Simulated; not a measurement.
## LiBeBO₃: do the settings matter for the field gradients?

This input was run with an electronic-structure code:

```yaml
crystal:
  lattice:
    - [4.626, 0.0, 0.0]
    - [2.27039, 4.09926, 0.0]
    - [1.82037, 1.49174, 5.40372]
  atoms:
    - { symbol: Li, position: [0.7419, 0.1288, 0.1632] }
    - { symbol: Li, position: [0.2581, 0.8712, 0.8368] }
    - { symbol: Be, position: [0.3572, 0.7275, 0.3424] }
    - { symbol: Be, position: [0.6428, 0.2725, 0.6576] }
    - { symbol: B, position: [0.0705, 0.403, 0.2692] }
    - { symbol: B, position: [0.9295, 0.597, 0.7308] }
    - { symbol: O, position: [0.1246, 0.688, 0.20826] }
    - { symbol: O, position: [0.8754, 0.312, 0.79174] }
    - { symbol: O, position: [0.3294, 0.0983, 0.2598] }
    - { symbol: O, position: [0.6706, 0.9017, 0.7402] }
    - { symbol: O, position: [0.2565, 0.5768, 0.66029] }
    - { symbol: O, position: [0.7435, 0.4232, 0.33971] }
kpoints:
  mp_grid: { grid: [6, 6, 4] }
scf:
  occupations: { method: fermi_dirac, width: 0.02 }
  convergence: { dr2_threshold: 1.0e-06 }
hamiltonian:
  xc: pbe
  pseudopotentials: { kind: paw }
output:
  forces: true
  stress: true
  populations: true
  efg:
    quadrupole_moments_barn: { Li: -0.0401, Be: 0.05288, B: 0.04059, O: -0.02558 }
    contact_densities: true
total_charge: -1
basis:
  xc_grid: 4
```

It converged. Of its output the block on the nuclei alone is shown, without the SCF iterations, energies, forces and stress (one atom of each set):

```
--- PAW observables at the nuclei: V_zz in 10²¹ V/m², potentials from the cell's mean, atoms counted from 1 ---
  atom   1  Li V_zz =    -0.107186   η = 0.5676   by run symmetry: allowed   C_q = +0.1039 MHz
            electrostatic potential = -168.055913 V   contact ρ = 94.706782 e/Å³
  atom   3  Be V_zz =    +0.312441   η = 0.8128   by run symmetry: allowed   C_q = +0.3995 MHz
            electrostatic potential = -240.563895 V   contact ρ = 238.651808 e/Å³
  atom   5  B  V_zz =    +1.214581   η = 0.4779   by run symmetry: allowed   C_q = +1.1921 MHz
            electrostatic potential = -321.318542 V   contact ρ = 486.283599 e/Å³
  atom   7  O  V_zz =    +6.081061   η = 0.7699   by run symmetry: allowed   C_q = -3.7613 MHz
            electrostatic potential = -619.873253 V   contact ρ = 2154.814099 e/Å³
  atom   9  O  V_zz =    +6.475238   η = 0.4552   by run symmetry: allowed   C_q = -4.0051 MHz
            electrostatic potential = -620.079150 V   contact ρ = 2154.533670 e/Å³
  atom  11  O  V_zz =    +6.306253   η = 0.8647   by run symmetry: allowed   C_q = -3.9006 MHz
            electrostatic potential = -619.585375 V   contact ρ = 2154.826864 e/Å³
```

Q: Can these gradients be trusted, and how do they compare with a run on standard settings?

A: Only as results of these settings. Against the standard input the change is `total_charge`: not typed → -1; `basis.xc_grid`: not typed → 4; `scf.convergence.dr2_threshold`: not typed → 1e-06. A site carries the number of its first atom; V_zz in 10²¹ V/m².

```tsv
site	V_zz standard	η standard	V_zz here	η here
Li	-0.099	0.52	-0.11	0.57
Be	0.37	0.78	0.31	0.81
B	2.64	0.24	1.21	0.48
O7	-6.57	0.89	6.08	0.77
O9	6.32	0.79	6.48	0.46
O11	-6.67	0.95	6.31	0.86
```

The largest change of V_zz along a kept axis is on B, from 2.64 to 1.21. In per cent, |V_zz| changes by -54 on B, +3 on O (all sites that start above 2, bar those whose gradient vanishes or changes sign or whose main axis turns by over 40°). Where |V_zz| stays above 0.1 and the axes keep their order, η moves most on O9, from 0.79 to 0.46. On O11, O7 the largest principal value lies along another axis in the second run, so the two V_zz can't be compared directly. The changed cell holds a charge of -1 on a uniform background, so it isn't the neutral crystal. It has an odd number of electrons and no spin polarisation, so the extra carrier is shared by both spins and spread out, where a real one carries spin and can localise. At these positions the changed run has forces up to 2.2 eV/Å, so its atoms aren't at their own equilibrium. The gap no longer holds the Fermi energy in the changed run, so its gradients also hang on the k-mesh and the smearing. SCF iterations: 6 and 9. New warnings: force scf threshold loose, stress scf threshold loose.

On the reference run: The largest force is 0.4 eV/Å, so the atoms aren't at the calculated equilibrium and relaxing them would move these values. With these PAW files V_zz is typically within 2 to 3 % of all-electron values, but misses above 10 % occur on Li.

Cost: of two timed runs behind this (inputs of 12 atoms), the shorter needed 20 s of wall time and the longer 25 s, on one thread of Intel Xeon Platinum 8259CL (Skylake/Cascade Lake). Launch command: `dft run input.yaml --threads 1 --pin off --max-ram 2560MiB --backend cpu --events-out ev --progress --plain --runs-dir out`. The hosts were shared, so the times are rough. The program was a development build.
